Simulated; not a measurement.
**One structure, 3 elements: CuPt, AgPt, PtAu**

Plane-wave DFT with scalar-relativistic PAW potentials, cutoff 420 eV, Γ-centred meshes chosen by cell and gap, Gaussian smearing with energies taken to zero width. Every cell was relaxed (cell and atoms) in a run of its own, within the symmetry of its start. Functional: PBEsol.

All members share space group R-3m and the same sites; only the element on one set of sites changes (Cu, Ag, Au). Members needn't be the stable form of their composition. Energies over the elements, where given, are against the elements' standard states in the same functional (H₂, N₂, O₂ and halogens uncorrected, Hg as a solid). The first member:

Space group R-3m:H (No. 166). a = 2.702 Å, b = 2.702 Å, c = 12.723 Å, α = 90.00°, β = 90.00°, γ = 120.00°
```json
{"atom": "Cu", "site": "3a", "symmetry": "-3m", "x": "0.0000", "y": "0.0000", "z": "0.0000"}
{"atom": "Pt", "site": "3b", "symmetry": "-3m", "x": "0.6667", "y": "0.3333", "z": "0.8333"}
```

| compound | V (Å³/atom) | a (Å) | c (Å) | energy over elements (eV/atom) |
| --- | --- | --- | --- | --- |
| CuPt | 13.40 | 2.702 | 12.723 | -0.149 |
| PtAu | 15.94 | 2.809 | 13.998 | 0.031 |

**Question.** Predict the member with Ag.

**Answer.** V (Å³/atom) 15.62, a (Å) 2.771, c (Å) 14.091, energy over elements (eV/atom) -0.044. Interpolating linearly in period between Cu and Au would give 14.67 Å³/atom (6.1 % too small), with -0.059 eV/atom over the elements. Over the whole series the volume grows at each step down the group; all are metallic on the mesh; binding against the elements weakens. Au is hardly larger than Ag here (15.94 against 15.62 Å³/atom), as one expects from the lanthanide contraction and relativistic shrinking of 6s.

Spin-orbit coupling is left out, which matters for the bands of heavy elements.

Run times: 7 timed runs behind this took 0.79 s to 3.7 min of wall time each (median 1.9 s), on 1 to 4 threads of Arm Neoverse V1 (where recorded). Some hosts were shared, so the times are rough. The program was a development build.
